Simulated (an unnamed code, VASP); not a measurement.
**One calculation of GaAs, two programs**

INCAR

```
SYSTEM = GaAs
PREC = Accurate
ENCUT = 520
EDIFF = 1E-6
ISMEAR = 0
SIGMA = 0.03
LREAL = .False.
LASPH = .True.
NELM = 100
ALGO = Fast
ISIF = 2
LWAVE = .False.
LCHARG = .False.
GGA = PE
NBANDS = 26
```

KPOINTS

```
Automatic mesh
0
Gamma
  12 12 6
  0 0 0
```

Contents of POSCAR:

```
GaAs
1.0
    4.0492018581      0.0000000000      0.0000000000
   -2.0246009290      3.5067116741      0.0000000000
    0.0000000000      0.0000000000      6.6729781302
Ga As
2 2
Direct
    0.3333333333      0.6666666667      0.9999088473
    0.6666666667      0.3333333333      0.4999088473
    0.3333333333      0.6666666667      0.3740911527
    0.6666666667      0.3333333333      0.8740911527
```

Input for the unnamed code:

```yaml
crystal:
  lattice:
    - [4.0492018581, 0.0, 0.0]
    - [-2.024600929, 3.5067116741, 0.0]
    - [0.0, 0.0, 6.6729781302]
  atoms:
    - { symbol: Ga, position: [0.3333333333, 0.6666666667, 0.9999088473] }
    - { symbol: Ga, position: [0.6666666667, 0.3333333333, 0.4999088473] }
    - { symbol: As, position: [0.3333333333, 0.6666666667, 0.3740911527] }
    - { symbol: As, position: [0.6666666667, 0.3333333333, 0.8740911527] }
basis:
  ecutwfc: 420
kpoints:
  mp_grid: { grid: [12, 12, 6] }
hamiltonian:
  xc: pbe
scf:
  occupations: { method: gaussian, width: 0.03 }
output:
  forces: true
  stress: true
  eigenvalues: true
```

Measurements of this composition are mostly on another form, of space group No. 216.

Alike in both runs: task single point; functional PBE; k mesh 12 × 12 × 6; occupations gaussian, width 0.03 eV; no spin polarisation.

|  | VASP | unnamed code |
| --- | --- | --- |
| version | VASP 6.6.1 | unnamed code |
| potentials or method | VASP PAW PBE potentials, release 64 (Ga_d, As) | scalar-relativistic, plane waves, PAW |
| plane-wave cutoff (eV) | 520 | 420 |
| valence electrons in the cell | 36 | 56 |

The unnamed code gave:

```
gap on the k mesh at the Fermi level (eV) : 0.18
least direct gap on the mesh (eV)         : 0.18
pressure (GPa)                            : 0.0
```

What did VASP give for the same quantities?

gap on the k mesh at the Fermi level (eV): 0.18; least direct gap on the mesh (eV): 0.18; pressure (GPa): 0.2.

The two sets of potentials don't hold the same shells in valence.
